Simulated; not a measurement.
# TlI (Pm-3m): a series of runs

One crystal, TlI, is run at these levels: PBEsol; tasks: single point, equation of state.

All numbers are computed with an electronic-structure code; they aren't measurements. Logs are shortened: lines on timing, memory, paths and dates and some standing lists are left out, and cuts for length are marked.

### Step 1. Starting point

The structure is cubic, space group Pm-3m (No. 221). The conventional cell has a = 4.198 Å, b = 4.198 Å, c = 4.198 Å, α = 90.00°, β = 90.00°, γ = 90.00°. Tl (site symmetry m-3m) has 8 I at 3.64 Å as nearest neighbours. I (site symmetry m-3m) is surrounded by 8 Tl at 3.64 Å.

### Step 2. Single point, PBEsol, 34.77 Å³/atom (volume scaled by 0.94)

Input file input.yaml:

```yaml
crystal:
  lattice:
    - [4.1123024844, 0.0, 0.0]
    - [0.0, 4.1123024844, 0.0]
    - [0.0, 0.0, 4.1123024844]
  atoms:
    - { symbol: Tl, position: [0.0, 0.0, 0.0] }
    - { symbol: I, position: [0.5, 0.5, 0.5] }
kpoints:
  mp_grid: { grid: [6, 6, 6] }
scf:
  occupations: { method: fermi_dirac, width: 0.05 }
hamiltonian:
  xc: pbesol
  pseudopotentials: { kind: all_electron, lapw: { basis_error: 0.001 } }
output:
  forces: true
  stress: true
  eigenvalues: true
```

Potentials or basis: all-electron LAPW, scalar-relativistic.

Command:

```sh
$ dft run input.yaml --threads 1 --pin off --max-ram 3072MiB --backend cpu --events-out ev --progress --plain --runs-dir out
```

Output:

```text
Warning: RAYON_NUM_THREADS=1 ignored (pool sized by the plan → 1); use --threads N
LAPW: plane waves up to 5.956 Å⁻¹, error target 1.0e-3 eV per atom; small_component_spin mean_spin; I in spheres of 1.708 Å, 25 of its electrons in bands, Dirac shells []; Tl in spheres of 1.854 Å, 35 of its electrons in bands, Dirac shells [] (how accurate: hamiltonian.pseudopotentials.lapw.basis_error, Limitations)
Engine: dft, x86_64-unknown-linux-gnu
Pseudopotentials: kind: all_electron
Pseudopotential: Tl, LAPW, valence charge 35, lapw/all_electron/scalar/gaussian/Tl, Koelling and Harmon's equation, gaussian nucleus
Pseudopotential: I, LAPW, valence charge 25, lapw/all_electron/scalar/gaussian/I, Koelling and Harmon's equation, gaussian nucleus
Functional definition: PBEsol
  exchange = pbesol_x
  correlation = pbesol_c
Crystal: 2 atoms, lattice volume = 69.543 Å³
Basis set: ecut = 135.1479525959493 eV, 251 PW (Γ), exchange–correlation at level 2
Bands: 36, of which v1, the nominal top of the filled ones, is band 30 counted from 1 (29 counted from 0)
Symmetry: 48 space group operations
Space group: Pm-3m (ITA 221), of the structure as read, at distance tolerance 4.1e-5 Å
k-points: 20 of 216
Non-local potential: Tl, projectors of the file, none
Non-local potential: I, projectors of the file, none
Initial density: superposition of atomic densities (chi_scale 0.1, normalization cell, long waves kept (reshape's long-wave potential 0.00 eV rms))
Initial wavefunctions: plane waves of lowest kinetic energy (no species holds an atomic orbital)
Functional: x = pbesol(κ = 0.804, μ = 0.12345679012345678), c = pbesol(β = 0.046)
iter 1 solved again at ethr=3.99e-4 eV; its pass at ethr=1.00e-1 eV (dr2=2.39e-1 eV) is discarded
SCF iter   1: F=—  HF=-744190.319891 eV  |F-HF|=—  |Δ(HF+E_count)|=         —  Δρ=1.03e-2  dr2=2.40e-1  ethr=3.99e-4  ⟨swp⟩=2.8  Hψ=4430  notcnv=0
preconditioner: auto → Resta (q_TF=auto, 2.662 Å⁻¹)  ε∞=3.1  [insulator: Δε(μ)=1.543 eV  Ē_g=13.650 eV  σ=0.050 eV  W_gap=1.00  n_scr=26 (ndim 8)  ℏωp=19.9 eV  f_vac=0.056  D(μ)=0.00/eV (n_scr^D=0)  ε∞_Penn≈3.1]
SCF iter   2: F=—  HF=-744190.217285 eV  |F-HF|=—  |Δ(HF+E_count)|=   1.03e-1  Δρ=4.98e-3  dr2=5.76e-2  ethr=3.99e-4  ⟨swp⟩=2.0  Hψ=2256  notcnv=0
SCF iter   3: F=—  HF=-744190.207462 eV  |F-HF|=—  |Δ(HF+E_count)|=   9.82e-3  Δρ=2.65e-3  dr2=1.69e-2  ethr=9.60e-5  ⟨swp⟩=2.0  Hψ=2068  notcnv=0
iter 4 solved again at ethr=1.18e-6 eV; its pass at ethr=2.82e-5 eV (dr2=7.09e-4 eV) is discarded
SCF iter   4: F=—  HF=-744190.206537 eV  |F-HF|=—  |Δ(HF+E_count)|=   9.25e-4  Δρ=6.22e-4  dr2=7.09e-4  ethr=1.18e-6  ⟨swp⟩=2.0  Hψ=3605  notcnv=0
SCF iter   5: F=—  HF=-744190.206133 eV  |F-HF|=—  |Δ(HF+E_count)|=   4.04e-4  Δρ=1.78e-4  dr2=2.04e-5  ethr=1.18e-6  ⟨swp⟩=2.0  Hψ=2140  notcnv=0
SCF iter   6: F=—  HF=-744190.206105 eV  |F-HF|=—  |Δ(HF+E_count)|=   2.84e-5  Δρ=7.58e-5  dr2=4.89e-6  ethr=3.39e-8  ⟨swp⟩=2.9  Hψ=2179  notcnv=0
SCF iter   7: F=—  HF=-744190.206103 eV  |F-HF|=—  |Δ(HF+E_count)|=   1.32e-6  Δρ=3.13e-5  dr2=8.95e-7  ethr=8.15e-9  ⟨swp⟩=3.0  Hψ=2177  notcnv=0
SCF iter   8: F=-744190.206104 eV  HF=-744190.206104 eV  |F-HF|=1.16e-9  |Δ(HF+E_count)|=   4.50e-7  Δρ=8.25e-6  dr2=8.25e-8  ethr=1.49e-9  ⟨swp⟩=3.0  Hψ=2167  notcnv=0
SCF 1 converged in 8 iterations: F = -744190.206104 eV  dr2 = 8.25e-8
SCF converged after 8 iterations
Free energy (F): -744190.206104 eV
Harris-Foulkes:  -744190.206104 eV  (|F-HF|=1.16e-9)
Internal energy: -744190.206104 eV  (E = F + TS)
E sigma→0 (E₀):  -744190.206104 eV
Entropy (-TS):   -0.000000 eV (-0.000 meV/atom)
Fermi energy:    10.711499 eV
--- Per-component energies (eV) ---
  E_band       = -3254.503391
  E_kinetic    = 837157.694042
  E_xc         = -15065.686000
  E_electrostatic = -1566282.214145  (all electrons and nuclei)
  E_smearing   = -0.000000  (= −TS)
  E_closure    = 0.000000  (closes the sum)
  E_atoms      = -744184.714090  (free atoms, spherical and without spin; not in F)
  Σ components = -744190.206104   (vs F -744190.206104, Δ=0.00e0)
  Basis errors (estimates in eV, not in F): energy 2.9e-4 per atom: plane waves 2.6e-4 (1.4e-4 summed), levels above the bands 3.1e-73, relativity 1.6e-8, radial functions 2.8e-5, core shells 3.4e-10; eigenvalues (radial functions only) 2.7e-4; not estimated: angular momenta, meshes, grids; target (lapw.basis_error) 1.0e-3; muffin-tin radii I 1.708 Å, Tl 1.854 Å
--- Forces (eV/Å), atoms counted from 1 ---
  atom   1  Tl    -0.00000000    -0.00000000     0.00000000
  atom   2  I      0.00000000    -0.00000000    -0.00000000
  max |Σ_I F_I| component: 1.12e-30 eV/Å
--- Stress (GPa, compression-positive) ---
        0.447060       0.000000       0.000000
        0.000000       0.447060       0.000000
        0.000000       0.000000       0.447060
  P = ⅓ Tr σ = 0.4471 GPa (4.471 kbar)
--- Band table (eV; the first three rows and the last of 20) ---
  k-point 0: bands = ["-163.8671", "-115.5092", "-110.9319", "-110.9319", "-110.9319", "-98.8334", "-98.8334", "-98.8334", "-98.8322", "-98.8322", "-98.8322", "-98.8307", "-60.6969", "-60.6969", "-60.6969", "-33.8476", "-33.8476", "-33.8476", "-33.8475", "-33.8475", "-2.1312", "-0.3054", "-0.3054", "-0.1742", "-0.1742", "-0.1742", "5.4686", "8.8245", "8.8245", "8.8245", "15.5445", "15.5445", "16.7046", "16.7046", "16.7046", "20.5574"]
  k-point 1: bands = ["-163.8671", "-115.5092", "-110.9319", "-110.9319", "-110.9319", "-98.8334", "-98.8334", "-98.8334", "-98.8322", "-98.8322", "-98.8322", "-98.8307", "-60.6969", "-60.6969", "-60.6969", "-33.8477", "-33.8477", "-33.8476", "-33.8475", "-33.8472", "-2.0336", "-0.3033", "-0.2792", "-0.1871", "-0.1871", "-0.1732", "5.1035", "8.9427", "8.9780", "8.9780", "14.8103", "15.7041", "16.1650", "16.1650", "17.0830", "21.2018"]
  k-point 2: bands = ["-163.8671", "-115.5092", "-110.9319", "-110.9319", "-110.9319", "-98.8334", "-98.8334", "-98.8334", "-98.8322", "-98.8322", "-98.8322", "-98.8307", "-60.6970", "-60.6969", "-60.6969", "-33.8478", "-33.8478", "-33.8476", "-33.8474", "-33.8467", "-1.8178", "-0.2991", "-0.2284", "-0.2128", "-0.2128", "-0.1711", "4.3992", "9.3286", "9.3286", "9.4494", "12.8594", "15.1537", "15.1537", "16.1311", "19.5198", "19.5866"]
  k-point 19: bands = ["-163.8671", "-115.5092", "-110.9319", "-110.9319", "-110.9319", "-98.8334", "-98.8334", "-98.8334", "-98.8322", "-98.8322", "-98.8322", "-98.8307", "-60.6971", "-60.6971", "-60.6971", "-33.8480", "-33.8480", "-33.8480", "-33.8460", "-33.8460", "-1.1644", "-0.2894", "-0.2894", "-0.2894", "-0.1210", "-0.1210", "6.5983", "7.9781", "7.9781", "7.9781", "11.3224", "11.3224", "11.3224", "23.0529", "23.0529", "23.0529"]
```

It took 4.2 s on 1 thread of Intel Xeon Platinum 8488C (Sapphire Rapids), shared host; peak memory 0.33 GiB.

Results:

- Free energy: -744190.2061 eV
- Pressure: 0.4 GPa
- Band gap on the k mesh: 1.28 eV, indirect (least direct gap 1.72 eV)

Caveat: spin-orbit coupling is left out, which as a rule narrows the gap of such compounds by several tenths of an eV.

### Step 3. Single point, PBEsol, 35.51 Å³/atom (volume scaled by 0.96)

Edit input.yaml of step 2 so:

```diff
@@ -2,5 +2,5 @@
   lattice:
-    - [4.1123024844, 0.0, 0.0]
-    - [0.0, 4.1123024844, 0.0]
-    - [0.0, 0.0, 4.1123024844]
+    - [4.1412633152, 0.0, 0.0]
+    - [0.0, 4.1412633152, 0.0]
+    - [0.0, 0.0, 4.1412633152]
   atoms:
```

Potentials or basis: all-electron LAPW, scalar-relativistic.

Command:

```sh
$ dft run input.yaml --threads 1 --pin off --max-ram 3072MiB --backend cpu --events-out ev --progress --plain --runs-dir out
```

Wall time 4 s (1 thread of Intel Xeon Platinum 8488C (Sapphire Rapids), shared host); peak memory 0.32 GiB.

It converged, with:

- Free energy: -744190.2079 eV
- Pressure: -0.1 GPa
- Band gap on the k mesh: 1.37 eV, indirect (least direct gap 1.77 eV)

Caveat: spin-orbit coupling is left out, which as a rule narrows the gap of such compounds by several tenths of an eV.

### Step 4. Single point, PBEsol, 36.25 Å³/atom (volume scaled by 0.98)

Edit input.yaml of step 3 so:

```diff
@@ -2,5 +2,5 @@
   lattice:
-    - [4.1412633152, 0.0, 0.0]
-    - [0.0, 4.1412633152, 0.0]
-    - [0.0, 0.0, 4.1412633152]
+    - [4.1698246544, 0.0, 0.0]
+    - [0.0, 4.1698246544, 0.0]
+    - [0.0, 0.0, 4.1698246544]
   atoms:
```

Command:

```sh
$ dft run input.yaml --threads 1 --pin off --max-ram 3072MiB --backend cpu --events-out ev --progress --plain --runs-dir out
```

Wall time 4 s (1 thread of Intel Xeon Platinum 8488C (Sapphire Rapids), shared host); peak memory 0.31 GiB.

Results (log left out):

* Free energy: -744190.2052 eV
* Pressure: -0.5 GPa
* Band gap on the k mesh: 1.45 eV, indirect (least direct gap 1.82 eV)

Caveat: spin-orbit coupling is left out, which as a rule narrows the gap of such compounds by several tenths of an eV.

### Step 5. Single point, PBEsol, 36.99 Å³/atom

Edit input.yaml of step 4 so:

```diff
@@ -2,5 +2,5 @@
   lattice:
-    - [4.1698246544, 0.0, 0.0]
-    - [0.0, 4.1698246544, 0.0]
-    - [0.0, 0.0, 4.1698246544]
+    - [4.198, 0.0, 0.0]
+    - [0.0, 4.198, 0.0]
+    - [0.0, 0.0, 4.198]
   atoms:
```

Command:

```sh
$ dft run input.yaml --threads 1 --pin off --max-ram 3072MiB --backend cpu --events-out ev --progress --plain --runs-dir out
```

Run time: 4 s. Hardware: 1 thread of Intel Xeon Platinum 8488C (Sapphire Rapids), shared host; peak memory 0.29 GiB.

Results (log left out):

```
Free energy            : -744190.1988 eV
Pressure               : -0.9 GPa
Band gap on the k mesh : 1.52 eV, indirect (least direct gap 1.86 eV)
```

Caveat: spin-orbit coupling is left out, which as a rule narrows the gap of such compounds by several tenths of an eV.

### Step 6. Single point, PBEsol, 37.73 Å³/atom (volume scaled by 1.02)

Edit input.yaml of step 5 so:

```diff
@@ -2,5 +2,5 @@
   lattice:
-    - [4.198, 0.0, 0.0]
-    - [0.0, 4.198, 0.0]
-    - [0.0, 0.0, 4.198]
+    - [4.2258021347, 0.0, 0.0]
+    - [0.0, 4.2258021347, 0.0]
+    - [0.0, 0.0, 4.2258021347]
   atoms:
```

Potentials or basis: all-electron LAPW, scalar-relativistic.

Command:

```sh
$ dft run input.yaml --threads 1 --pin off --max-ram 3072MiB --backend cpu --events-out ev --progress --plain --runs-dir out
```

Run time: 4.3 s. Hardware: 1 thread of Intel Xeon Platinum 8488C (Sapphire Rapids), shared host; peak memory 0.32 GiB.

Results (log left out):

* Free energy: -744190.1889 eV
* Pressure: -1.2 GPa
* Band gap on the k mesh: 1.59 eV, indirect (least direct gap 1.91 eV)

Caveat: spin-orbit coupling is left out, which as a rule narrows the gap of such compounds by several tenths of an eV.

### Step 7. Single point, PBEsol, 38.47 Å³/atom (volume scaled by 1.04)

Edit input.yaml of step 6 so:

```diff
@@ -2,5 +2,5 @@
   lattice:
-    - [4.2258021347, 0.0, 0.0]
-    - [0.0, 4.2258021347, 0.0]
-    - [0.0, 0.0, 4.2258021347]
+    - [4.2532431772, 0.0, 0.0]
+    - [0.0, 4.2532431772, 0.0]
+    - [0.0, 0.0, 4.2532431772]
   atoms:
```

Command:

```sh
$ dft run input.yaml --threads 1 --pin off --max-ram 3072MiB --backend cpu --events-out ev --progress --plain --runs-dir out
```

Wall time 4.3 s (1 thread of Intel Xeon Platinum 8488C (Sapphire Rapids), shared host); peak memory 0.31 GiB.

Results (log left out):

```
Free energy            : -744190.1762 eV
Pressure               : -1.5 GPa
Band gap on the k mesh : 1.65 eV, indirect (least direct gap 1.95 eV)
```

Caveat: spin-orbit coupling is left out, which as a rule narrows the gap of such compounds by several tenths of an eV.

### Step 8. Single point, PBEsol, 39.21 Å³/atom (volume scaled by 1.06)

Edit input.yaml of step 7 so:

```diff
@@ -2,5 +2,5 @@
   lattice:
-    - [4.2532431772, 0.0, 0.0]
-    - [0.0, 4.2532431772, 0.0]
-    - [0.0, 0.0, 4.2532431772]
+    - [4.2803346285, 0.0, 0.0]
+    - [0.0, 4.2803346285, 0.0]
+    - [0.0, 0.0, 4.2803346285]
   atoms:
```

Command:

```sh
$ dft run input.yaml --threads 1 --pin off --max-ram 3072MiB --backend cpu --events-out ev --progress --plain --runs-dir out
```

Run time: 4.2 s. Hardware: 1 thread of Intel Xeon Platinum 8488C (Sapphire Rapids), shared host; peak memory 0.32 GiB.

Results (log left out):

| Quantity | Value |
| --- | --- |
| Free energy | -744190.1608 eV |
| Pressure | -1.8 GPa |
| Band gap on the k mesh | 1.71 eV, indirect (least direct gap 1.98 eV) |

Caveat: spin-orbit coupling is left out, which as a rule narrows the gap of such compounds by several tenths of an eV.

### Step 9. Equation of state, PBEsol

Potentials or basis: all-electron LAPW, scalar-relativistic.

No new run: the results of the series are fitted here.

Results:

| Item | Value |
| --- | --- |
| Equilibrium volume | 35.42 Å³/atom |
| Bulk modulus | 23 GPa |
| Pressure derivative of the bulk modulus | 5.3 |

Energy against volume, from the lowest point:
| volume (Å³/atom) | energy (meV/atom) |
| --- | --- |
| 34.772 | 0.87 |
| 35.511 | 0.00 |
| 36.251 | 1.32 |
| 36.991 | 4.55 |
| 37.731 | 9.46 |
| 38.471 | 15.85 |
| 39.211 | 23.52 |

The run has no spin-orbit coupling, so splittings on I, Tl are missing.
